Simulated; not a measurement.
## Si (Fm-3m), two-dimensional strain map

Theory: DFT PBE+D3(BJ), scalar-relativistic, plane waves, PAW. The runs took a 420 eV cutoff, a Γ-centred 28×28×28 mesh and Gaussian smearing (0.15 eV). No spin polarisation. Energies are free energies at this smearing, counted from the undisturbed cell; pressure is positive in compression.

The starting cell (relaxed at this level; with this scan's settings it stands at -0.6 GPa; this fcc form isn't the usual structure):

```yaml
crystal:
  lattice:
    - [0.00000, 1.90052, 1.90052]
    - [1.90052, 0.00000, 1.90052]
    - [1.90052, 1.90052, 0.00000]
  atoms:
    - { symbol: Si, position: [0.00000, 0.00000, 0.00000] }
```

The cell is strained by p along both x and y and by q along z, fractional coordinates fixed. Points are written (p, q).

Energy above the undisturbed cell in meV/atom (a dash: not computed):

```csv
p \ q,-0.050,-0.025,0.000,0.025,0.050
-0.050,98.7,66.6,42.3,24.0,11.5
-0.025,40.4,?,8.7,2.5,0.2
0.000,?,1.9,0.0,?,11.9
0.025,-1.0,3.6,12.4,24.4,40.5
0.050,7.2,21.8,40.0,?,83.8
```

**Question.** Fill in the withheld energies.

**Answer.** (-0.025, -0.025): 20.4; (0.000, -0.050): 8.9; (0.000, 0.025): 4.0; (0.050, 0.025): 60.8.

Cost: 25 of the runs behind this (PBE+D3(BJ) single point) took 1.8 to 9.4 s of wall time each (median 5.8 s), on 2 threads of Intel Xeon at 2.7 GHz. Launch command: `dft run input.yaml --threads 2 --pin off --max-ram 5120MiB --backend cpu --events-out ev --progress --plain --runs-dir out`. The hosts were shared, and the program was a development build.
